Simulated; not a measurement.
Input deck for the program, then the block of the output on the nuclei.

The cell is a Materials Project structure (computed, not necessarily an observed phase), taken as it stands.

```yaml
crystal:
  lattice:
    - [5.587593, -5.750767, 0.0]
    - [5.587593, 5.750767, 0.0]
    - [0.0, 0.0, 5.298352]
  atoms:
    - { symbol: Sr, position: [0.162541, 0.837459, 0.491537] }
    - { symbol: Sr, position: [0.837459, 0.162541, 0.491537] }
    - { symbol: "Y", position: [0.659615, 0.659615, 0.517894] }
    - { symbol: "Y", position: [0.340385, 0.340385, 0.517894] }
    - { symbol: Ga, position: [0.360854, 0.639146, 0.035295] }
    - { symbol: Ga, position: [0.849844, 0.849844, 0.967354] }
    - { symbol: Ga, position: [0.639146, 0.360854, 0.035295] }
    - { symbol: Ga, position: [0.150156, 0.150156, 0.967354] }
    - { symbol: Ga, position: [0.5, 0.0, 0.99175] }
    - { symbol: Ga, position: [0.0, 0.5, 0.99175] }
    - { symbol: O, position: [0.0, 0.0, 0.824348] }
    - { symbol: O, position: [0.5, 0.5, 0.221467] }
    - { symbol: O, position: [0.376378, 0.623622, 0.691874] }
    - { symbol: O, position: [0.84055, 0.84055, 0.308092] }
    - { symbol: O, position: [0.623622, 0.376378, 0.691874] }
    - { symbol: O, position: [0.15945, 0.15945, 0.308092] }
    - { symbol: O, position: [0.418408, 0.835416, 0.204386] }
    - { symbol: O, position: [0.898286, 0.655157, 0.782263] }
    - { symbol: O, position: [0.581592, 0.164584, 0.204386] }
    - { symbol: O, position: [0.101714, 0.344843, 0.782263] }
    - { symbol: O, position: [0.344843, 0.101714, 0.782263] }
    - { symbol: O, position: [0.835416, 0.418408, 0.204386] }
    - { symbol: O, position: [0.655157, 0.898286, 0.782263] }
    - { symbol: O, position: [0.164584, 0.581592, 0.204386] }
kpoints:
  mp_grid: { grid: [3, 3, 5] }
scf:
  occupations: { method: fermi_dirac, width: 0.02 }
hamiltonian:
  xc: pbe
  pseudopotentials: { kind: paw }
output:
  forces: true
  stress: true
  populations: true
  efg:
    quadrupole_moments_barn: { Sr: 0.305, Ga: 0.107, O: -0.02558 }
    contact_densities: true
```

```sh
dft run input.yaml --threads 1 --pin off --max-ram 2560MiB --backend cpu --events-out ev --progress --plain --runs-dir out
```

Of the output, the block on the nuclei alone is shown; the set-up, the SCF iterations, energies, forces and stress are cut. One atom of each set with nearly equal values is shown.

```
--- PAW observables at the nuclei: V_zz in 10²¹ V/m², potentials from the cell's mean, atoms counted from 1 ---
  atom   1  Sr V_zz =    -8.373980   η = 0.6253   by run symmetry: allowed   C_q = -61.7570 MHz
            electrostatic potential = -5509.634565 V   contact ρ = 401063.016127 e/Å³
  atom   3  Y  V_zz =   -11.665480   η = 0.2675   by run symmetry: allowed
            electrostatic potential = -5713.214182 V   contact ρ = 443889.332899 e/Å³
  atom   5  Ga V_zz =    -6.127730   η = 0.6854   by run symmetry: allowed   C_q = -15.8540 MHz
            electrostatic potential = -4131.830034 V   contact ρ = 187392.695712 e/Å³
  atom   6  Ga V_zz =    -6.892416   η = 0.4696   by run symmetry: allowed   C_q = -17.8324 MHz
            electrostatic potential = -4131.851311 V   contact ρ = 187392.189658 e/Å³
  atom   9  Ga V_zz =    +3.435595   η = 0.6615   by run symmetry: allowed   C_q = +8.8887 MHz
            electrostatic potential = -4131.889175 V   contact ρ = 187390.144951 e/Å³
  atom  11  O  V_zz =    +6.139896   η = 0.6128   by run symmetry: allowed   C_q = -3.7977 MHz
            electrostatic potential = -623.503528 V   contact ρ = 2156.386545 e/Å³
  atom  12  O  V_zz =    -3.517844   η = 0.3382   by run symmetry: allowed   C_q = +2.1759 MHz
            electrostatic potential = -623.166469 V   contact ρ = 2156.424154 e/Å³
  atom  13  O  V_zz =    +7.059876   η = 0.1244   by run symmetry: allowed   C_q = -4.3667 MHz
            electrostatic potential = -623.746384 V   contact ρ = 2157.260878 e/Å³
  atom  14  O  V_zz =    +6.842178   η = 0.3159   by run symmetry: allowed   C_q = -4.2320 MHz
            electrostatic potential = -623.949749 V   contact ρ = 2157.312266 e/Å³
  atom  17  O  V_zz =    -5.436595   η = 0.5607   by run symmetry: allowed   C_q = +3.3627 MHz
            electrostatic potential = -623.607395 V   contact ρ = 2157.140309 e/Å³
  atom  18  O  V_zz =    -5.592817   η = 0.6356   by run symmetry: allowed   C_q = +3.4593 MHz
            electrostatic potential = -623.380106 V   contact ρ = 2156.920590 e/Å³
```

The run took 1.8 min of wall time (1.8 min of CPU time) and 0.8 GiB at its peak, on 1 thread of Arm Neoverse V1 (aarch64; 8 cores open to the job, memory cap 2.5 GiB, no GPU), a shared host with a load of 0.4 a core.

Without spin–orbit coupling (the program notes it for Sr and Y) the gradients can shift by some per cent, and by up to a factor of two, as the program warns.
